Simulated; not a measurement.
## Y₂In: pressure against volume

Y₂In, P6_3/mmc, a = 5.407 Å, c = 6.768 Å. The structure is a COD entry; whether it is the stable form wasn't checked. The program: PBE, PAW, 420 eV, Γ-centred 12×12×6 mesh on 6 atoms, Gaussian smearing 0.10 eV; no spin polarisation. Shape and atoms are relaxed at each volume; pressure is positive in compression.

| V (Å³/atom) | P (GPa) |
| --- | --- |
| 25.128 | 8.71 |
| 25.984 | 6.03 |
| 26.841 | 3.71 |
| 27.697 | 1.70 |
| 28.554 | -0.02 |
| 29.411 | -1.50 |
| 30.267 | -2.79 |
| 31.409 | ? |

Take V0 = 28.554 Å³/atom, count pressures from its P0 = -0.02 GPa, fit the third-order Birch–Murnaghan form to the other rows, and predict the missing pressure.

With the Eulerian strain f = ½[(V0/V)^(2/3) − 1] and y = (P − P0)/[3f(1 + 2f)^(5/2)], the form is the line y = B0 + 1.5 B0 (B0′ − 4) f. Rows (f, y): 0.04447, 52.9; 0.03245, 53.1; 0.02105, 53.3; 0.01026, 53.1; -0.00976, 53.1; -0.01905, 53.4. Means f = 0.01324, y = 53.150; Σ(Δf)² = 0.002986, ΣΔfΔy = -0.01437; the slope is their ratio. y = 53.21 − 4.813 f GPa, so B0 = 53.2 GPa and B0′ = 4 + 2 × (-4.813)/(3 × 53.21) = 3.94. At V = 31.409, f = -0.03078, y = 53.36 and P = -4.22 GPa. The run gave -4.24 GPa, so the fit is 0.02 GPa too high, a small miss on the scale of the series. The form still works here, 22 % of the fitted range beyond its end.

Wall times with 6 atoms in the input, where recorded: PBE fixed-volume relaxation (7 runs), 59 to 81 s each; PBE cell relaxation, 81 s. They ran on one thread of Intel Xeon Platinum 8375C (Ice Lake). Launch command: `dft run input.yaml --threads 1 --pin off --max-ram 2560MiB --backend cpu --events-out ev --progress --plain --runs-dir out`. This isn't a like-for-like benchmark. The hosts were shared, and the program was a development build.
